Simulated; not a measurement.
Runs of the program on AgAu. Symmetry: P-6m2, No. 187, hexagonal system. Conventional cell: a = 2.935 Å, b = 2.935 Å, c = 4.697 Å, α = 90.00°, β = 90.00°, γ = 120.00°. Au (site symmetry -6m2) has 6 Ag at 2.90 Å and 6 Au at 2.94 Å as nearest neighbours. Around Ag (site symmetry -6m2) lie 6 Au at 2.90 Å and 6 Ag at 2.94 Å. The cell comes from a database or a generator and needn't be the stable form of this composition.

```csv
level,cutoff (eV),gap on the mesh (eV),pressure (GPa)
r2SCAN,500,none,1.0
PBEsol,420,none,-4.0
PBE0,420,none,(b)
r2SCAN0,500,none,1.1
HSE06,420,none,2.4
LDA,420,none,(a)
```

Alike in all rows: task projected density of states; potentials or basis built-in PAW; no spin polarisation; cell as given; k mesh 6 × 6 × 3; smearing fermi-dirac 0.05 eV; the mesh is coarse, so values aren't converged.

Q: Fill in the values left out.

A: (a) -8.4; (b) 2.7.

Caveats: all runs use coarse meshes; the PAW data sets come from PBE, with cores solved anew for the run's functional, which leaves a small shift of forces and pressure; the density of states is complete only up to the lowest level of the last band computed; the thresholds are loose for stress (some runs).

A k mesh can miss the band edges, and the runs leave out spin-orbit coupling on Ag, Au.

A gap of «none» marks a metal or a gap under the smearing width.

Time and hardware: 6 timed runs behind this (inputs of 2 atoms) needed 2 to 21 s of wall time each (median 9.1 s), on 2 threads of Arm Neoverse V1. Launch command: `dft run input.yaml --threads 2 --pin off --max-ram 5632MiB --backend cpu --events-out ev --progress --plain --runs-dir out`. The hosts were shared, so the times are rough. The program was a development build.
